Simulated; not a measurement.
## How much do the gradients of Ca₂ZnP₂H₄O₁₀ depend on the method?

Cell: a computed structure from the Materials Project (it need not be an observed phase).

Space group P-1 (No. 2); a = 5.5650, b = 5.7700, c = 6.8695 Å, α = 107.39°, β = 97.29°, γ = 108.96°.

| site | Wyckoff | site symmetry | x | y | z |
| --- | --- | --- | --- | --- | --- |
| Ca | 2i | 1 | 0.1494 | 0.2984 | 0.7612 |
| Zn | 1d | -1 | 0.5000 | 0.0000 | 0.0000 |
| H4 | 2i | 1 | 0.4180 | 0.8279 | 0.3124 |
| H6 | 2i | 1 | 0.6419 | 0.1270 | 0.3964 |
| P | 2i | 1 | 0.1664 | 0.3393 | 0.2440 |
| O10 | 2i | 1 | 0.3931 | 0.3399 | 0.1290 |
| O12 | 2i | 1 | 0.9113 | 0.2628 | 0.0710 |
| O14 | 2i | 1 | 0.1331 | 0.1621 | 0.3742 |
| O16 | 2i | 1 | 0.2262 | 0.6309 | 0.3850 |
| O18 | 2i | 1 | 0.4293 | 0.0491 | 0.7225 |

One atom of each set is listed.

First run. All values are calculated (DFT, PBE, plane waves and PAW, scalar-relativistic, 420 eV cutoff, Γ-centred 4×4×3 k-points, Fermi–Dirac smearing 0.02 eV), not measured.

```json
{"site": "Ca", "V_zz (10²¹ V/m²)": "2.12", "η": "0.67"}
{"site": "Zn", "V_zz (10²¹ V/m²)": "-5.42", "η": "0.42"}
{"site": "H4", "V_zz (10²¹ V/m²)": "2.19", "η": "0.17"}
{"site": "H6", "V_zz (10²¹ V/m²)": "2.57", "η": "0.14"}
{"site": "P", "V_zz (10²¹ V/m²)": "-1.87", "η": "0.53"}
{"site": "O10", "V_zz (10²¹ V/m²)": "8.74", "η": "0.14"}
{"site": "O12", "V_zz (10²¹ V/m²)": "8.86", "η": "0.20"}
{"site": "O14", "V_zz (10²¹ V/m²)": "8.78", "η": "0.32"}
{"site": "O16", "V_zz (10²¹ V/m²)": "8.85", "η": "0.17"}
{"site": "O18", "V_zz (10²¹ V/m²)": "-10.13", "η": "0.75"}
```

Second run. The same atoms and settings, except that the functional is r2SCAN and the cutoff is 500 eV.

Q: What does the second run give?

A: 

```
site    V_zz     η  change of V_zz
  Ca    2.19  0.64           +0.07
  Zn   -5.47  0.40           -0.05
  H4    2.08  0.18           -0.11
  H6    2.48  0.15           -0.09
   P   -1.98  0.49           -0.11
 O10    8.91  0.13           +0.17
 O12    9.04  0.19           +0.18
 O14    8.96  0.31           +0.18
 O16    9.01  0.18           +0.16
 O18  -10.47  0.77           -0.34
```

The largest change of V_zz is on O18, from -10.13 to -10.47. In per cent, |V_zz| changes by +3 on Ca, +1 on Zn, -5 to -4 on H, +6 on P, +2 to +3 on O (all sites that start above 0.5).

The lattice is static: at room temperature water may turn and average the couplings of its hydrogen.
For the second run: At this cell the r2SCAN pressure is -5 GPa, so with r2SCAN the cell would shrink if it were relaxed. The entry's cell may itself be off. The largest force is 0.6 eV/Å, so the atoms aren't at the calculated equilibrium and relaxing them would move these values. With these PAW files V_zz is typically within 2 to 3 % of all-electron values, but misses above 10 % occur on Zn.

Time and hardware: of two timed runs behind this (inputs of 19 atoms), the shorter needed 33 s of wall time and the longer 72 s, on one thread of Arm Neoverse V2. Launch command: `dft run input.yaml --threads 1 --pin off --max-ram 2560MiB --backend cpu --events-out ev --progress --plain --runs-dir out`. The hosts were shared, and the program was a development build.
